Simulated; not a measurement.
A surface is cut from this relaxed crystal of TiSi:

```xyz
8
Lattice="3.6297 0.0000 0.0000 0.0000 7.6277 0.0000 0.0000 0.0000 4.2237" Properties=species:S:1:pos:R:3 pbc="T T T"
Ti    0.0000    3.8139    0.2144
Ti    1.8148    3.8139    2.3262
Ti    1.8148    0.0000    2.3262
Ti    0.0000    0.0000    0.2144
Si    0.0000    5.7208    2.3262
Si    0.0000    1.9069    2.3262
Si    1.8148    1.9069    0.2144
Si    1.8148    5.7208    0.2144
```

Miller indices refer to the conventional cell of Cmmm (No. 65), a = 3.630 Å, b = 4.224 Å, c = 3.814 Å, α = 90.00°, β = 90.00°, γ = 90.00°.

The (100) slab of 7 planes, 10.9 Å thick with 15 Å of vacuum as cut; outer planes TiSi (top) and TiSi (bottom).

Method: DFT PBE, scalar-relativistic, plane waves, PAW. Settings: cutoff 420 eV, Γ-centred mesh 8×5×1 on the computed 28-atom cell, Gaussian smearing of 0.10 eV; no spin polarisation. The cell repeats along c with a dipole correction in the vacuum.

With the atoms at the bulk's places:

For the slab as cut, the surface energy (mean of both faces) is 1.63 J/m² and the work function is 3.87 eV.

Question: What changes when all atoms relax within this surface cell and its symmetry?

Answer: The energy falls by 0.035 J/m² a face, and the largest move is 0.08 Å.

- Surface energy (mean of both faces): 1.59 J/m²
- Work function: 3.86 eV

```json
{"plane (bottom to top)": "1", "atoms": "Ti2Si2", "spacing to next, bulk (Å)": "1.815", "relaxed (Å)": "1.824", "change (%)": "+0.5", "rumpling (Å)": "0.006"}
{"plane (bottom to top)": "2", "atoms": "Ti2Si2", "spacing to next, bulk (Å)": "1.815", "relaxed (Å)": "1.818", "change (%)": "+0.2", "rumpling (Å)": "0.114"}
{"plane (bottom to top)": "3", "atoms": "Ti2Si2", "spacing to next, bulk (Å)": "1.815", "relaxed (Å)": "1.830", "change (%)": "+0.8", "rumpling (Å)": "0.021"}
{"plane (bottom to top)": "4", "atoms": "Ti2Si2", "spacing to next, bulk (Å)": "1.815", "relaxed (Å)": "1.830", "change (%)": "+0.8", "rumpling (Å)": "0.000"}
{"plane (bottom to top)": "5", "atoms": "Ti2Si2", "spacing to next, bulk (Å)": "1.815", "relaxed (Å)": "1.818", "change (%)": "+0.2", "rumpling (Å)": "0.021"}
{"plane (bottom to top)": "6", "atoms": "Ti2Si2", "spacing to next, bulk (Å)": "1.815", "relaxed (Å)": "1.824", "change (%)": "+0.5", "rumpling (Å)": "0.114"}
{"plane (bottom to top)": "7", "atoms": "Ti2Si2", "spacing to next, bulk (Å)": "", "relaxed (Å)": "", "change (%)": "", "rumpling (Å)": "0.006"}
```

Wall time of the runs, where recorded: PBE single point (2 runs, 8 to 28 atoms), 6.1 to 94 s each on 4 threads of Arm Neoverse V2; PBE relaxation (28 atoms), 6.1 min on 4 threads of Arm Neoverse V2; PBE cell relaxation (8 atoms), 8.4 min on one thread of Intel Xeon Platinum 8259CL (Skylake/Cascade Lake). Launch command of the longest: `dft run input.yaml --threads 1 --pin off --max-ram 2560MiB --backend cpu --events-out ev --progress --plain --runs-dir out`. Each time covers all that its run computed. The hosts were shared, so the times are rough. The program was a development build.
